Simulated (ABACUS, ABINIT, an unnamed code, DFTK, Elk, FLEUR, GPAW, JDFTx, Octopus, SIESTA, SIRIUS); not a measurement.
# Li2Se: 12 runs at one level of theory

```xyz
3
Lattice="0.0000 3.0025 3.0025 3.0025 0.0000 3.0025 3.0025 3.0025 0.0000" Properties=species:S:1:pos:R:3 pbc="T T T"
Se    0.0000    0.0000    0.0000
Li    4.5038    4.5038    4.5038
Li    1.5012    1.5012    1.5012
```

Alike in all runs: task single point; functional PBEsol; k mesh 8 × 8 × 8; occupations fermi-dirac, width 0.05 eV; no spin polarisation; no spin-orbit coupling. Pressure is positive in compression and, in plane waves, holds the error of the finite cutoff.

| program and potentials | plane-wave cutoff (eV) | notes | band gap (eV) | pressure (GPa) |
| --- | --- | --- | --- | --- |
| ABINIT, PseudoDojo NC SR PBEsol v0.4.1 standard | 1170 | 7.33 valence electrons an atom on average | 2.84 | -1.01 |
| JDFTx, PseudoDojo-SR-PBEsol-0.4.1-standard with smoothed tails | 1170 | 7.33 valence electrons an atom on average | 2.84 | -1.01 |
| DFTK, PseudoDojo SR PBEsol 0.4.1 standard (PBEsol) | 1170 | 7.33 valence electrons an atom on average | 2.84 | -1.01 |
| Elk, all-electron APW+lo, large basis | - | - | 2.84 | - |
| ABACUS, PseudoDojo NC SR 0.4.1 PBEsol standard, plane waves | 1184 | 7.33 valence electrons an atom on average | 2.84 | -1.01 |
| SIRIUS, all-electron FP-LAPW, apw+lo standard | - | - | 2.84 | - |
| Octopus, pseudodojo_pbesol (PseudoDojo 0.4, PBEsol) | - | 7.33 valence electrons an atom on average | 2.84 | - |
| GPAW, PAW data sets generated for this functional | 800 | 2.67 valence electrons an atom on average | 2.84 | -0.86 |
| unnamed code, all-electron LAPW, scalar-relativistic | - | - | 2.84 | -1.01 |
| FLEUR, all-electron, FLAPW | - | - | 2.84 | - |
| SIESTA, files PseudoDojo sr-pbesol-0.4.1-standard, DZP (energy shift 0.003 Ry; two zetas on semicore shells) | - | atomic basis; 7.33 valence electrons an atom on average | 2.99 | -0.48 |
| SIRIUS, PseudoDojo 0.4.1 PBEsol standard (scalar relativistic) | 1177 | 7.33 valence electrons an atom on average | 2.84 | -1.01 |

The band gap spans 2.84 (GPAW, PAW data sets generated for this functional) to 2.99 eV (SIESTA, files PseudoDojo sr-pbesol-0.4.1-standard, DZP (energy shift 0.003 Ry; two zetas on semicore shells)), with all-electron results at 2.84. The pressure spans -1.01 (ABACUS, PseudoDojo NC SR 0.4.1 PBEsol standard, plane waves) to -0.48 GPa (SIESTA, files PseudoDojo sr-pbesol-0.4.1-standard, DZP (energy shift 0.003 Ry; two zetas on semicore shells)), with all-electron results at -1.01. Spin-orbit coupling, left out here, moves the band edges of heavy atoms. The gap is indirect and read on the mesh alone. Rows in atomic bases carry the error of their basis and grid, which can be large.

Differences between rows come from potentials, basis sets and numerical settings, since the functional is the same but for its coding. Runs on potential files found faulty are left out.

Timing: PBEsol single point in the unnamed code, 2.3 s on 2 threads. The hosts were shared, and the unnamed code was a development build.
